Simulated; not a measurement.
# Sensitivity of the gradients in Sr₃InRhO₆ to the input

Cell: a Materials Project structure (computed, not necessarily an observed phase).

```yaml
crystal:
  lattice:
    - [4.86958, 2.81145, 3.86205]
    - [-4.86958, 2.81145, 3.86205]
    - [0.00000, -5.62291, 3.86205]
  atoms:
    - { symbol: Sr, position: [0.25000, 0.61873, 0.88127] }
    - { symbol: Sr, position: [0.61873, 0.88127, 0.25000] }
    - { symbol: Sr, position: [0.11873, 0.75000, 0.38127] }
    - { symbol: Sr, position: [0.38127, 0.11873, 0.75000] }
    - { symbol: Sr, position: [0.75000, 0.38127, 0.11873] }
    - { symbol: Sr, position: [0.88127, 0.25000, 0.61873] }
    - { symbol: In, position: [0.25000, 0.25000, 0.25000] }
    - { symbol: In, position: [0.75000, 0.75000, 0.75000] }
    - { symbol: Rh, position: [0.50000, 0.50000, 0.50000] }
    - { symbol: Rh, position: [0.00000, 0.00000, 0.00000] }
    - { symbol: O, position: [0.04022, 0.90556, 0.71018] }
    - { symbol: O, position: [0.09444, 0.28982, 0.95978] }
    - { symbol: O, position: [0.59444, 0.45977, 0.78982] }
    - { symbol: O, position: [0.45977, 0.78982, 0.59444] }
    - { symbol: O, position: [0.78982, 0.59444, 0.45977] }
    - { symbol: O, position: [0.90556, 0.71018, 0.04022] }
    - { symbol: O, position: [0.54022, 0.21018, 0.40556] }
    - { symbol: O, position: [0.95978, 0.09444, 0.28982] }
    - { symbol: O, position: [0.40556, 0.54022, 0.21018] }
    - { symbol: O, position: [0.21018, 0.40556, 0.54022] }
    - { symbol: O, position: [0.71018, 0.04022, 0.90556] }
    - { symbol: O, position: [0.28982, 0.95978, 0.09444] }
```

Sites (sets of like atoms) are named by element and the number of their first atom in this list.

Reference run. Level of theory: DFT, PBE, plane waves and PAW, scalar-relativistic, 420 eV cutoff, Γ-centred 3×3×3 k-points, Fermi–Dirac smearing 0.02 eV.

**Question.** The input is changed as follows: `scf.eigensolver.kind`: not typed → davidson; `kpoints.mp_grid.shift`: not typed → [0.5, 0.5, 0.5]. What happens to V_zz (10²¹ V/m²) and η?

**Answer.** 

| site | atom | V_zz reference | η reference | V_zz changed | η changed |
| --- | --- | --- | --- | --- | --- |
| Sr | 1 | 4.09 | 0.06 | 4.09 | 0.06 |
| In | 7 | -8.61 | 0.00 | -8.61 | 0.00 |
| Rh | 9 | 3.86 | 0.00 | 3.86 | 0.00 |
| O | 11 | -6.55 | 0.83 | -6.55 | 0.83 |

All printed values agree. SCF iterations: 8 and 8.

On the reference run: Without spin–orbit coupling (the program notes it for In, Rh and Sr) the gradients can shift by some per cent, and by up to a factor of two, as the program warns. With these PAW files V_zz is typically within 2 to 3 % of all-electron values, but misses above 10 % occur on Rh.

Run times: of two timed runs behind this (inputs of 22 atoms), the shorter took 15 s of wall time and the longer 21 s, on one thread of Intel Xeon 6975P-C (Granite Rapids). Launch command: `dft run input.yaml --threads 1 --pin off --max-ram 2560MiB --backend cpu --events-out ev --progress --plain --runs-dir out`. The hosts were shared, so the times are rough. The program was a development build.
